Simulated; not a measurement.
A 6-atom cell of LaOI started from a crystallographic database was relaxed with 3 functionals, cell and atoms free, the symmetry of the start kept (meshes: PBE-D3(BJ) 6×6×4, r2SCAN+rVV10 6×6×4, PBE-D4 6×6×4). Calculated for a static, non-magnetic cell.

The PBE-D4 result:
```
La I O
1.0
     4.13969    0.00000    0.00000
     0.00000    4.13969    0.00000
     0.00000    0.00000    9.01531
La I O
2 2 2
Cartesian
  0.0000 2.0698 1.1886
  2.0698 0.0000 7.8267
  0.0000 2.0698 5.9672
  2.0698 0.0000 3.0481
  0.0000 0.0000 0.0000
  2.0698 2.0698 0.0000
```

The symmetry is P4/nmm (No. 129, tetragonal); conventional cell a = 4.140 Å, c = 9.015 Å, 25.75 Å³ an atom. La has 4 O at 2.39 Å and 4 I at 3.47 Å; I has 4 La at 3.47 Å; O has 4 La at 2.39 Å.

Q: What lattice does r2SCAN+rVV10 give?

A: a = 4.152 Å, c = 9.128 Å; the volume differs by +1.9 % from PBE-D4's. La has 4 O at 2.39 Å and 4 I at 3.48 Å; I has 4 La at 3.48 Å; O has 4 La at 2.39 Å.

Q: What lattice does PBE-D3(BJ) give?

A: a = 4.140 Å, c = 9.006 Å; the volume differs by -0.1 % from PBE-D4's. La has 4 O at 2.39 Å and 4 I at 3.47 Å; I has 4 La at 3.47 Å; O has 4 La at 2.39 Å.

Wall time of the runs with 6 atoms in the input: PBE band structure, 13 s; PBE-D4 relaxation, 27 s; PBE-D3(BJ) relaxation, 46 s; r2SCAN+rVV10 relaxation, 1.8 min. They ran on 2 threads of AMD EPYC 7R13 (Zen 3). Each time covers all that its run computed. The hosts were shared with other jobs. The program was a development build.
